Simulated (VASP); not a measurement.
This VASP 6.6.1 run on ThSb2 needs a look.

File INCAR:

```
PREC = Accurate
ENCUT = 500
EDIFF = 1E-6
ISMEAR = 0
SIGMA = 0.05
LREAL = False
LASPH = True
NELM = 60
ALGO = Normal
ISIF = 2
LWAVE = False
LCHARG = False
MAGMOM = 0 0 0 0 0 0 0 0 0 0 0 0 0 0 0 0 0 0
LORBIT = 11
LSORBIT = True
GGA_COMPAT = False
LMAXMIX = 6
METAGGA = SCAN
LMIXTAU = True
IVDW = 11
ICORELEVEL = 1
```

The input KPOINTS:

```
Automatic mesh
0
Gamma
  1 1 1
```

POSCAR

```
ThSb2
4.353
    1.000000000000      0.000000000000      0.000000000000
    0.000000000000      1.000000000000      0.000000000000
    0.000000000000      0.000000000000      2.107052607397
Th Sb
2 4
Direct
    0.5000000000      0.0000000000      0.7250000000
    0.0000000000      0.5000000000      0.2750000000
    0.5000000000      0.0000000000      0.3630000000
    0.0000000000      0.5000000000      0.6370000000
    0.5000000000      0.5000000000      0.0000000000
    0.0000000000      0.0000000000      0.0000000000
```

Potentials or basis: VASP PAW PBE potentials, release 64 (Th, Sb).

The run is started by

```bash
$ cat potpaw_PBE.64/Th/POTCAR potpaw_PBE.64/Sb/POTCAR > POTCAR
$ mpirun -np 1 vasp_ncl > vasp.out
```

OUTCAR:

```text
PREC = Accurate
   ENCUT = 500
   EDIFF = 1E-6
   ISMEAR = 0
   LREAL = False
   LASPH = True
   NELM = 60
   ISIF = 2
   LORBIT = 11
   LSORBIT = True
   METAGGA = SCAN
   IVDW = 11
 IVDW          = 11

 ion  position               nearest neighbor table
   1  0.500  0.000  0.725-   4 3.18   4 3.18   4 3.18   4 3.18   3 3.32   5 3.33   6 3.33   6 3.33
                             5 3.33
[... 394 lines left out ...]
    2        2.068   5.750   1.056   0.541   9.415
    3        1.076   1.382   0.038   0.000   2.496
    4        1.076   1.382   0.038   0.000   2.496
    5        1.248   1.218   0.027   0.000   2.492
    6        1.248   1.218   0.027   0.000   2.492
--------------------------------------------------
tot          8.784  16.701   2.240   1.082  28.807

 magnetization (x)

# of ion       s       p       d       f       tot
--------------------------------------------------
    1        0.000   0.000   0.000   0.000   0.000
    2        0.000   0.000   0.000   0.000   0.000
    3        0.000   0.000  -0.000   0.000  -0.000
    4        0.000   0.000  -0.000   0.000  -0.000
    5       -0.000   0.000   0.000   0.000  -0.000
    6       -0.000   0.000   0.000   0.000  -0.000
--------------------------------------------------
tot         -0.000   0.000  -0.000   0.000  -0.000

 magnetization (y)

# of ion       s       p       d       f       tot
--------------------------------------------------
    1        0.000   0.000   0.000   0.000   0.000
    2        0.000   0.000   0.000   0.000   0.000
    3        0.000   0.000   0.000   0.000   0.000
    4        0.000   0.000   0.000   0.000   0.000
    5        0.000   0.000   0.000   0.000   0.000
    6        0.000   0.000   0.000   0.000   0.000
--------------------------------------------------
tot          0.000   0.000   0.000   0.000   0.000

 magnetization (z)

# of ion       s       p       d       f       tot
--------------------------------------------------
    1        0.000   0.000  -0.000   0.000  -0.000
    2        0.000   0.000  -0.000   0.000  -0.000
    3        0.000   0.000   0.000   0.000   0.000
    4        0.000   0.000   0.000   0.000   0.000
    5       -0.000   0.000   0.000   0.000  -0.000
    6       -0.000   0.000   0.000   0.000  -0.000
--------------------------------------------------
tot         -0.000   0.000  -0.000   0.000  -0.000
```

On the terminal:

```text
POSCAR found type information on POSCAR ThSb
 POSCAR found :  2 types and       6 ions
 scaLAPACK will be used
 -----------------------------------------------------------------------------
|                                                                             |
|                                                                             |
|     You enforced a specific xc type in the INCAR file but a different       |
|     I HOPE YOU KNOW WHAT YOU ARE DOING!                                     |
|                                                                             |
 -----------------------------------------------------------------------------

 LDA part: xc-table for (None), standard interpolation
 POSCAR, INCAR and KPOINTS ok, starting setup
 FFT: planning ... GRIDC
 FFT: planning ... GRID_SOFT
 FFT: planning ... GRID
 WAVECAR not read
 entering main loop
```

Problem. Diagnose the run.

Solution. The calculation finished and met its thresholds. The input holds a flaw that was put in on purpose: one k point for a small cell (k = 1 × 1 × 1). The program doesn't stop on it, so the numbers can't be trusted though the run ends normally.

The VASP run behind this (6 atoms in its input) took 3.3 min on one MPI rank of Intel Xeon Platinum 8488C (Sapphire Rapids). The host was shared with other jobs.
